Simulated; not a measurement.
**MoS2 with a defect (F on an S site): a single-point run**

The task is a single point on MoS2 with a defect (F on an S site) that gives the gradients at the nuclei.

Computed with an electronic-structure code (DFT, PBE, plane-wave PAW, default files, scalar-relativistic, unless a step's input says otherwise).

## (1) The structure to begin with

Symmetry: P3m1, No. 156, trigonal system. The conventional cell has a = 9.507 Å, b = 9.507 Å, c = 12.324 Å, α = 90.00°, β = 90.00°, γ = 120.00°. Mo (site symmetry 3m) has 6 S at 2.41 Å as nearest neighbours. Around Mo (site symmetry 1) lie 6 S at 2.41 Å. Mo (site symmetry m) has 5 S at 2.41 Å and 1 F at 2.41 Å as nearest neighbours. Mo (site symmetry m) has 6 S at 2.41 Å as nearest neighbours. F (site symmetry 3m) is surrounded by 3 Mo at 2.41 Å. Only part of the 21 independent sites is listed.

The input asks for a charge of +1 e on the cell.

Structure file:

```cif
data_structure
_symmetry_space_group_name_H-M 'P 1'
_symmetry_Int_Tables_number 1
_cell_length_a 9.5070
_cell_length_b 9.5070
_cell_length_c 12.3240
_cell_angle_alpha 90.000
_cell_angle_beta 90.000
_cell_angle_gamma 120.000
_cell_volume 964.65
loop_
_atom_site_label
_atom_site_type_symbol
_atom_site_fract_x
_atom_site_fract_y
_atom_site_fract_z
_atom_site_occupancy
Mo1 Mo 0.11111 0.22222 0.25000 1
Mo2 Mo 0.11111 0.55556 0.25000 1
Mo3 Mo 0.11111 0.88889 0.25000 1
Mo4 Mo 0.44444 0.22222 0.25000 1
Mo5 Mo 0.44444 0.55556 0.25000 1
Mo6 Mo 0.44444 0.88889 0.25000 1
Mo7 Mo 0.77778 0.22222 0.25000 1
Mo8 Mo 0.77778 0.55556 0.25000 1
Mo9 Mo 0.77778 0.88889 0.25000 1
Mo10 Mo 0.22222 0.11111 0.75000 1
Mo11 Mo 0.22222 0.44444 0.75000 1
Mo12 Mo 0.22222 0.77778 0.75000 1
Mo13 Mo 0.55556 0.11111 0.75000 1
Mo14 Mo 0.55556 0.44444 0.75000 1
Mo15 Mo 0.55556 0.77778 0.75000 1
Mo16 Mo 0.88889 0.11111 0.75000 1
Mo17 Mo 0.88889 0.44444 0.75000 1
Mo18 Mo 0.88889 0.77778 0.75000 1
F1 F 0.11111 0.22222 0.62300 1
S1 S 0.11111 0.55556 0.62300 1
S2 S 0.11111 0.88889 0.62300 1
S3 S 0.44444 0.22222 0.62300 1
S4 S 0.44444 0.55556 0.62300 1
S5 S 0.44444 0.88889 0.62300 1
S6 S 0.77778 0.22222 0.62300 1
S7 S 0.77778 0.55556 0.62300 1
S8 S 0.77778 0.88889 0.62300 1
S9 S 0.22222 0.11111 0.12300 1
S10 S 0.22222 0.44444 0.12300 1
S11 S 0.22222 0.77778 0.12300 1
S12 S 0.55556 0.11111 0.12300 1
S13 S 0.55556 0.44444 0.12300 1
S14 S 0.55556 0.77778 0.12300 1
S15 S 0.88889 0.11111 0.12300 1
S16 S 0.88889 0.44444 0.12300 1
S17 S 0.88889 0.77778 0.12300 1
S18 S 0.11111 0.22222 0.87700 1
S19 S 0.11111 0.55556 0.87700 1
S20 S 0.11111 0.88889 0.87700 1
S21 S 0.44444 0.22222 0.87700 1
S22 S 0.44444 0.55556 0.87700 1
S23 S 0.44444 0.88889 0.87700 1
S24 S 0.77778 0.22222 0.87700 1
S25 S 0.77778 0.55556 0.87700 1
S26 S 0.77778 0.88889 0.87700 1
S27 S 0.22222 0.11111 0.37700 1
S28 S 0.22222 0.44444 0.37700 1
S29 S 0.22222 0.77778 0.37700 1
S30 S 0.55556 0.11111 0.37700 1
S31 S 0.55556 0.44444 0.37700 1
S32 S 0.55556 0.77778 0.37700 1
S33 S 0.88889 0.11111 0.37700 1
S34 S 0.88889 0.44444 0.37700 1
S35 S 0.88889 0.77778 0.37700 1
```

## (2) Running it

The input, input.yaml:

```yaml
crystal:
  lattice:
    - [9.507, 0.0, 0.0]
    - [-4.7535, 8.2333035138, 0.0]
    - [0.0, 0.0, 12.324]
  atoms:
    - { symbol: Mo, position: [0.1111111111, 0.2222222222, 0.25] }
    - { symbol: Mo, position: [0.1111111111, 0.5555555556, 0.25] }
    - { symbol: Mo, position: [0.1111111111, 0.8888888889, 0.25] }
    - { symbol: Mo, position: [0.4444444444, 0.2222222222, 0.25] }
    - { symbol: Mo, position: [0.4444444444, 0.5555555556, 0.25] }
    - { symbol: Mo, position: [0.4444444444, 0.8888888889, 0.25] }
    - { symbol: Mo, position: [0.7777777778, 0.2222222222, 0.25] }
    - { symbol: Mo, position: [0.7777777778, 0.5555555556, 0.25] }
    - { symbol: Mo, position: [0.7777777778, 0.8888888889, 0.25] }
    - { symbol: Mo, position: [0.2222222222, 0.1111111111, 0.75] }
    - { symbol: Mo, position: [0.2222222222, 0.4444444444, 0.75] }
    - { symbol: Mo, position: [0.2222222222, 0.7777777778, 0.75] }
    - { symbol: Mo, position: [0.5555555556, 0.1111111111, 0.75] }
    - { symbol: Mo, position: [0.5555555556, 0.4444444444, 0.75] }
    - { symbol: Mo, position: [0.5555555556, 0.7777777778, 0.75] }
    - { symbol: Mo, position: [0.8888888889, 0.1111111111, 0.75] }
    - { symbol: Mo, position: [0.8888888889, 0.4444444444, 0.75] }
    - { symbol: Mo, position: [0.8888888889, 0.7777777778, 0.75] }
    - { symbol: F, position: [0.1111111111, 0.2222222222, 0.623] }
    - { symbol: S, position: [0.1111111111, 0.5555555556, 0.623] }
    - { symbol: S, position: [0.1111111111, 0.8888888889, 0.623] }
    - { symbol: S, position: [0.4444444444, 0.2222222222, 0.623] }
    - { symbol: S, position: [0.4444444444, 0.5555555556, 0.623] }
    - { symbol: S, position: [0.4444444444, 0.8888888889, 0.623] }
    - { symbol: S, position: [0.7777777778, 0.2222222222, 0.623] }
    - { symbol: S, position: [0.7777777778, 0.5555555556, 0.623] }
    - { symbol: S, position: [0.7777777778, 0.8888888889, 0.623] }
    - { symbol: S, position: [0.2222222222, 0.1111111111, 0.123] }
    - { symbol: S, position: [0.2222222222, 0.4444444444, 0.123] }
    - { symbol: S, position: [0.2222222222, 0.7777777778, 0.123] }
    - { symbol: S, position: [0.5555555556, 0.1111111111, 0.123] }
    - { symbol: S, position: [0.5555555556, 0.4444444444, 0.123] }
    - { symbol: S, position: [0.5555555556, 0.7777777778, 0.123] }
    - { symbol: S, position: [0.8888888889, 0.1111111111, 0.123] }
    - { symbol: S, position: [0.8888888889, 0.4444444444, 0.123] }
    - { symbol: S, position: [0.8888888889, 0.7777777778, 0.123] }
    - { symbol: S, position: [0.1111111111, 0.2222222222, 0.877] }
    - { symbol: S, position: [0.1111111111, 0.5555555556, 0.877] }
    - { symbol: S, position: [0.1111111111, 0.8888888889, 0.877] }
    - { symbol: S, position: [0.4444444444, 0.2222222222, 0.877] }
    - { symbol: S, position: [0.4444444444, 0.5555555556, 0.877] }
    - { symbol: S, position: [0.4444444444, 0.8888888889, 0.877] }
    - { symbol: S, position: [0.7777777778, 0.2222222222, 0.877] }
    - { symbol: S, position: [0.7777777778, 0.5555555556, 0.877] }
    - { symbol: S, position: [0.7777777778, 0.8888888889, 0.877] }
    - { symbol: S, position: [0.2222222222, 0.1111111111, 0.377] }
    - { symbol: S, position: [0.2222222222, 0.4444444444, 0.377] }
    - { symbol: S, position: [0.2222222222, 0.7777777778, 0.377] }
    - { symbol: S, position: [0.5555555556, 0.1111111111, 0.377] }
    - { symbol: S, position: [0.5555555556, 0.4444444444, 0.377] }
    - { symbol: S, position: [0.5555555556, 0.7777777778, 0.377] }
    - { symbol: S, position: [0.8888888889, 0.1111111111, 0.377] }
    - { symbol: S, position: [0.8888888889, 0.4444444444, 0.377] }
    - { symbol: S, position: [0.8888888889, 0.7777777778, 0.377] }
total_charge: 1
kpoints:
  mp_grid: { grid: [3, 3, 2] }
scf:
  occupations: { method: gaussian, width: 1.0 }
  max_iter: 80
hamiltonian:
  xc: pbe
  pseudopotentials: { kind: paw }
output:
  forces: true
  stress: true
  populations: true
  efg:
    quadrupole_moments_barn: { Mo: -0.022, S: -0.0694 }
    contact_densities: true
```

Command:

```
dft run input.yaml --threads 4 --pin off --max-ram 8192MiB --backend cpu --events-out ev --progress --plain --runs-dir out
```

What it wrote:

```text
Warning: RAYON_NUM_THREADS=4 ignored (pool sized by the plan → 4); use --threads N
band count auto-derived: 315 (N_el = 468.0; filled up to band 234; 288 by the electrons, moments and atoms)
Mo: output.efg is read without spin–orbit coupling, which moves field gradients at and beside such atoms by some per cent and up to a factor of two; PAW files take it under magnetization.noncollinear and magnetization.spin_orbit
Engine: dft, aarch64-unknown-linux-gnu
Pseudopotentials: kind: paw
Pseudopotential: Mo, paw, valence charge 14, recommended cutoff 420 eV (normal), Mo.paw
Pseudopotential: F, paw, valence charge 7, recommended cutoff 420 eV (normal), F.paw
Pseudopotential: S, paw, valence charge 6, recommended cutoff 420 eV (normal), S.paw
Functional definition: PBE
  parameter kappa = 0.804
  parameter beta = 0.06672455060314922
  exchange = pbe_x(kappa = kappa, mu = beta*pi^2/3)
  correlation = pbe_c(beta = beta)
Crystal: 54 atoms, lattice volume = 964.649 Å³
Basis set: ecut = 420 eV, 18809 PW (Γ), exchange–correlation on 128×128×180 points (8 copies of the dense FFT grid, shifted against one another)
Bands: 315, of which v1, the nominal top of the filled ones, is band 234 counted from 1 (233 counted from 0)
Symmetry: 6 space group operations
Space group: P3m1 (ITA 156), of the structure as read, at distance tolerance 9.9e-5 Å
k-points: 6 of 18 (time reversal used)
Non-local potential: Mo, projectors of the file, l = 0: 3, l = 1: 2, l = 2: 2, l = 3: 1
Non-local potential: F, projectors of the file, l = 0: 2, l = 1: 2, l = 2: 1
Non-local potential: S, projectors of the file, l = 0: 2, l = 1: 2, l = 2: 2
PAW form: soft (Blöchl's): semilocal exchange-correlation on the pseudo side does not see the compensation charge
PAW one-centre angular grid: Mo, 590 points (default); XC on 64 Gauss nodes
PAW one-centre angular grid: F, 110 points (default); XC on 64 Gauss nodes
PAW one-centre angular grid: S, 110 points (default); XC on 64 Gauss nodes
Initial density: superposition of atomic densities (neutral atoms scaled as one to the charged cell's electrons: chi_scale 0, normalization atom), corrected by the library's trained network
Initial wavefunctions: pseudopotential atomic-orbital guess
Functional: x = pbe(κ = 0.804, μ = 0.2195149727645171), c = pbe(β = 0.06672455060314922)
SCF iter   1: F=—  HF=-121646.304698 eV  |F-HF|=—  |Δ(HF+E_count)|=         —  Δρ=9.91e-3  dr2=1.97e0  ethr=1.77e-3  ⟨swp⟩=6.0  Hψ=7171  notcnv=0
preconditioner: auto → LDOS  [metal: Δε(μ)=0.573 eV  Ē_g=8.410 eV  σ=1.000 eV  W_gap=0.30  n_scr=224 (ndim 8)  ℏωp=21.5 eV  f_vac=0.021  D(μ)=10.76/eV (n_scr^D=52)  β→1.0]
SCF iter   2: F=—  HF=-121646.834139 eV  |F-HF|=—  |Δ(HF+E_count)|=   5.29e-1  Δρ=1.32e-2  dr2=4.95e0  ethr=4.20e-4  ⟨swp⟩=2.7  Hψ=4017  notcnv=0  recentre
SCF iter   3: F=—  HF=-121646.150240 eV  |F-HF|=—  |Δ(HF+E_count)|=   6.84e-1  Δρ=2.81e-3  dr2=1.29e-1  ethr=4.20e-4  ⟨swp⟩=2.0  Hψ=2547  notcnv=0
[... 3 lines left out ...]
SCF iter   7: F=—  HF=-121646.154678 eV  |F-HF|=—  |Δ(HF+E_count)|=   1.48e-6  Δρ=8.72e-6  dr2=9.97e-7  ethr=2.57e-9  ⟨swp⟩=2.2  Hψ=2616  notcnv=0
SCF iter   8: F=—  HF=-121646.154679 eV  |F-HF|=—  |Δ(HF+E_count)|=   3.93e-7  Δρ=3.33e-6  dr2=1.80e-7  ethr=2.14e-11  ⟨swp⟩=13.0  Hψ=8264  notcnv=0
SCF iter   9: F=-121646.154679 eV  HF=-121646.154679 eV  |F-HF|=3.84e-9  |Δ(HF+E_count)|=   3.35e-8  Δρ=1.02e-6  dr2=7.69e-9  ethr=2.14e-11  ⟨swp⟩=4.0  Hψ=5338  notcnv=0
SCF 1 converged in 9 iterations: F = -121646.154679 eV  dr2 = 7.69e-9
SCF converged after 9 iterations
Free energy (F): -121646.154679 eV
Harris-Foulkes:  -121646.154679 eV  (|F-HF|=3.84e-9)
Internal energy: -121640.965239 eV  (E = F + TS)
E sigma→0 (E₀):  -121643.559959 eV
Entropy (-TS):   -5.189440 eV (-96.101 meV/atom)
Fermi energy:    10.813050 eV
--- Per-component energies (eV) ---
  E_band       = -2909.649484
  E_kinetic    = 11881.376881
  E_local      = -35852.368063  (includes V_loc(G=0)·N_el)
  E_nonlocal   = 3629.594143
  E_hartree    = 13767.916520
  E_xc         = -6780.409014
[... 142 lines left out ...]
            electrostatic potential = -1636.474478 V   contact ρ = 19771.553353 e/Å³
  atom  37  S  V_zz =    -4.124748   η = 0.0000   by run symmetry: allowed   C_q = +6.9217 MHz
            electrostatic potential = -1636.431901 V   contact ρ = 19771.513876 e/Å³
  atom  38  S  V_zz =    -5.245275   η = 0.3273   by run symmetry: allowed   C_q = +8.8020 MHz
            electrostatic potential = -1636.372073 V   contact ρ = 19771.749566 e/Å³
  atom  39  S  V_zz =    -5.245275   η = 0.3273   by run symmetry: allowed   C_q = +8.8020 MHz
            electrostatic potential = -1636.372073 V   contact ρ = 19771.749566 e/Å³
  atom  40  S  V_zz =    -5.245275   η = 0.3273   by run symmetry: allowed   C_q = +8.8020 MHz
            electrostatic potential = -1636.372073 V   contact ρ = 19771.749566 e/Å³
  atom  41  S  V_zz =    -5.245275   η = 0.3273   by run symmetry: allowed   C_q = +8.8020 MHz
            electrostatic potential = -1636.372073 V   contact ρ = 19771.749566 e/Å³
  atom  42  S  V_zz =    -4.687241   η = 0.0000   by run symmetry: allowed   C_q = +7.8656 MHz
            electrostatic potential = -1636.451983 V   contact ρ = 19771.587041 e/Å³
  atom  43  S  V_zz =    -5.245275   η = 0.3273   by run symmetry: allowed   C_q = +8.8020 MHz
            electrostatic potential = -1636.372073 V   contact ρ = 19771.749566 e/Å³
  atom  44  S  V_zz =    -4.904855   η = 0.0000   by run symmetry: allowed   C_q = +8.2308 MHz
            electrostatic potential = -1636.449816 V   contact ρ = 19771.529011 e/Å³
  atom  45  S  V_zz =    -5.245275   η = 0.3273   by run symmetry: allowed   C_q = +8.8020 MHz
            electrostatic potential = -1636.372073 V   contact ρ = 19771.749566 e/Å³
  atom  46  S  V_zz =    -5.103851   η = 0.0128   by run symmetry: allowed   C_q = +8.5647 MHz
            electrostatic potential = -1636.499175 V   contact ρ = 19771.692639 e/Å³
  atom  47  S  V_zz =    -5.103851   η = 0.0128   by run symmetry: allowed   C_q = +8.5647 MHz
            electrostatic potential = -1636.499175 V   contact ρ = 19771.692639 e/Å³
  atom  48  S  V_zz =    -4.849161   η = 0.0005   by run symmetry: allowed   C_q = +8.1373 MHz
            electrostatic potential = -1636.474132 V   contact ρ = 19771.574269 e/Å³
  atom  49  S  V_zz =    -4.849161   η = 0.0005   by run symmetry: allowed   C_q = +8.1373 MHz
            electrostatic potential = -1636.474132 V   contact ρ = 19771.574269 e/Å³
  atom  50  S  V_zz =    -4.849279   η = 0.0062   by run symmetry: allowed   C_q = +8.1375 MHz
            electrostatic potential = -1636.475200 V   contact ρ = 19771.581890 e/Å³
  atom  51  S  V_zz =    -4.849161   η = 0.0005   by run symmetry: allowed   C_q = +8.1373 MHz
            electrostatic potential = -1636.474132 V   contact ρ = 19771.574269 e/Å³
  atom  52  S  V_zz =    -5.103851   η = 0.0128   by run symmetry: allowed   C_q = +8.5647 MHz
            electrostatic potential = -1636.499175 V   contact ρ = 19771.692639 e/Å³
  atom  53  S  V_zz =    -4.849279   η = 0.0062   by run symmetry: allowed   C_q = +8.1375 MHz
            electrostatic potential = -1636.475200 V   contact ρ = 19771.581890 e/Å³
  atom  54  S  V_zz =    -4.849279   η = 0.0062   by run symmetry: allowed   C_q = +8.1375 MHz
            electrostatic potential = -1636.475200 V   contact ρ = 19771.581890 e/Å³
--- Band table (eV; the first three rows and the last of 6) ---
[... 4 lines left out ...]
--- Löwdin populations: 54 sites ---
  site symbol       q [e]
     0     Mo     13.6561
     1     Mo     13.6578
     2     Mo     13.6578
     3     Mo     13.6578
     4     Mo     13.6578
     5     Mo     13.6581
     6     Mo     13.6578
     7     Mo     13.6589
     8     Mo     13.6578
     9     Mo     13.5504
    10     Mo     13.5504
    11     Mo     13.6562
    12     Mo     13.6562
    13     Mo     13.6656
    14     Mo     13.6562
    15     Mo     13.5504
    16     Mo     13.6656
    17     Mo     13.6656
    18      F      7.4659
    19      S      6.0406
    20      S      6.0406
    21      S      6.0406
    22      S      6.0406
    23      S      6.0422
    24      S      6.0406
    25      S      6.0419
    26      S      6.0406
    27      S      6.0461
    28      S      6.0461
    29      S      6.0456
    30      S      6.0456
    31      S      6.0463
    32      S      6.0456
    33      S      6.0461
    34      S      6.0463
    35      S      6.0463
    36      S      6.0549
    37      S      6.0297
    38      S      6.0297
    39      S      6.0297
    40      S      6.0297
    41      S      6.0480
    42      S      6.0297
    43      S      6.0504
    44      S      6.0297
    45      S      6.0356
    46      S      6.0356
    47      S      6.0447
    48      S      6.0447
    49      S      6.0441
    50      S      6.0447
    51      S      6.0356
    52      S      6.0441
    53      S      6.0441
  spilling = 0.007589 (of n_electrons = 468.000000)
```

Run time: 2.1 min. Hardware: 4 threads of Arm Neoverse V1, shared host; peak memory 5.4 GiB.

## (3) Checking the result

This run ends as converged, with warnings (gradients without spin orbit). Convergence says nothing about whether the input makes sense.

In the input, scf.occupations.method is gaussian; scf.occupations.width is 1.0. The width is far wider than usual, so occupations near the Fermi level are blurred and the entropy term grows.

The test: set scf.occupations.method to fermi_dirac and scf.occupations.width to 0.01.

## (4) Second run, to compare

Besides the cure, the input differs in scf.max_iter, output requests.

input.yaml: that of step 2 with these lines changed.

```diff
@@ -64,4 +64,3 @@
 scf:
-  occupations: { method: gaussian, width: 1.0 }
-  max_iter: 80
+  occupations: { method: fermi_dirac, width: 0.01 }
 hamiltonian:
@@ -76 +75,5 @@
     contact_densities: true
+  write_density: true
+  write_potential: true
+  elf: true
+  volumetric_format: npy
```

Command:

```
dft run input.yaml --threads 4 --pin off --max-ram 8192MiB --backend cpu --events-out ev --progress --plain --runs-dir out
```

The main lines of its log:

```text
[...]
Basis set: ecut = 420 eV, 18809 PW (Γ), exchange–correlation on 128×128×180 points (8 copies of the dense FFT grid, shifted against one another)
[...]
k-points: 6 of 18 (time reversal used)
[...]
SCF iter   1: F=—  HF=-121644.996922 eV  |F-HF|=—  |Δ(HF+E_count)|=         —  Δρ=9.80e-3  dr2=2.27e0  ethr=1.77e-3  ⟨swp⟩=6.0  Hψ=6316  notcnv=0  defer=61
preconditioner: auto → Resta (q_TF=auto, 2.418 Å⁻¹)  ε∞=9.0  [insulator: Δε(μ)=0.573 eV  Ē_g=7.570 eV  σ=0.010 eV  W_gap=1.00  n_scr=224 (ndim 8)  ℏωp=21.5 eV  f_vac=0.021  D(μ)=0.00/eV (n_scr^D=0)  ε∞_Penn≈9.0]
SCF iter   2: F=—  HF=-121644.804900 eV  |F-HF|=—  |Δ(HF+E_count)|=   1.92e-1  Δρ=4.93e-3  dr2=3.79e-1  ethr=4.85e-4  ⟨swp⟩=2.0  Hψ=2114  notcnv=0  defer=286
[...]
SCF iter  13: F=—  HF=-121644.757213 eV  |F-HF|=—  |Δ(HF+E_count)|=   4.66e-8  Δρ=2.55e-6  dr2=1.46e-7  ethr=9.04e-11  ⟨swp⟩=2.0  Hψ=2410  notcnv=0  defer=290
SCF iter  14: F=-121644.757213 eV  HF=-121644.757213 eV  |F-HF|=3.64e-10  |Δ(HF+E_count)|=   7.12e-9  Δρ=1.11e-6  dr2=2.29e-8  ethr=2.14e-11  ⟨swp⟩=14.3  Hψ=12220  notcnv=0
[...]
SCF converged after 14 iterations
Free energy (F): -121644.757213 eV
[...]
E sigma→0 (E₀):  -121644.757213 eV
[...]
Fermi energy:    10.878047 eV
[...]
  P = ⅓ Tr σ = 1.2659 GPa (12.659 kbar)
[...]
```

Wall time 1.9 min (4 threads of Arm Neoverse V1, shared host); peak memory 5.2 GiB.

Like atoms gathered into sites: 11 of 21, those nearest the defect, the farthest of each element and the two largest gradients.

| site | atoms | distance from the defect (Å) | V_zz (10²¹ V/m²) | η | C_Q (MHz) |
| --- | --- | --- | --- | --- | --- |
| F | 19 | 0.00 | 1.65 | 0.00 | – |
| Mo10 | 10, 11, 16 | 2.41 | 12.68 | 0.92 | -6.74 (⁹⁵Mo) |
| S37 | 37 | 3.13 | -4.54 | 0.00 | 7.62 (³³S) |
| S20 | 20, 21, 22, 23, … | 3.17 | -4.57 | 0.28 | 7.66 (³³S) |
| S46 | 46, 47, 52 | 3.54 | -5.31 | 0.01 | 8.91 (³³S) |
| Mo14 | 14, 17, 18 | 3.98 | -8.22 | 0.02 | 4.37 (⁹⁵Mo) |
| S38 | 38, 39, 40, 41, … | 4.45 | -5.97 | 0.42 | 10.0 (³³S) |
| Mo1 | 1 | 4.60 | -7.45 | 0.00 | 3.97 (⁹⁵Mo) |
| S50 | 50, 53, 54 | 4.75 | -5.02 | 0.01 | 8.43 (³³S) |
| Mo8 | 8 | 7.16 | -7.33 | 0.00 | 3.90 (⁹⁵Mo) |
| S30 | 30, 31, 33 | 7.84 | -5.13 | 0.00 | 8.60 (³³S) |

Conventions: |V_zz| ≥ |V_yy| ≥ |V_xx|, η = (V_xx − V_yy)/V_zz, C_Q = eQV_zz/h. Q values from Pyykkö, Mol. Phys. 116, 1328 (2018). A dash under C_Q marks elements without a common quadrupolar isotope.

| run | ending | energy change | pressure (GPa) | gap (eV) | force (eV/Å) | cycles | time |
| --- | --- | --- | --- | --- | --- | --- | --- |
| first try | converged | +22.2 meV/atom (σ→0) | 2.0 | 0.59 | 1.45 | 9 | 2.1 min |
| second try | converged | 0 | 1.3 | 0.26 | 2.09 | 14 | 1.9 min |

## (5) Results

```
                           quantity                      value
                          first try    converged, 9 SCF cycles
                 fault in the input      smearing far too wide
                         second try   converged, 14 SCF cycles
energy (zero set by the potentials)            -121644.7572 eV
                           pressure                   1.27 GPa
                    gap on the mesh                    0.26 eV
                      largest force                 2.089 eV/Å
               largest V_zz in size  12.68 × 10²¹ V/m² at Mo10
```

**Reading.** Both runs converge, but the first lies +22.2 meV/atom from the second (σ→0 energies, a poor extrapolation at such a width); on mending, the pressure goes from 2.0 to 1.3 GPa, the gap on the mesh goes from 0.59 to 0.26 eV, the largest force goes from 1.45 to 2.09 eV/Å. The second, on usual settings, is the one to trust of the two, though its own convergence isn't tested here. The largest force in the second run is 2.089 eV/Å, so the atoms are not at their relaxed places.
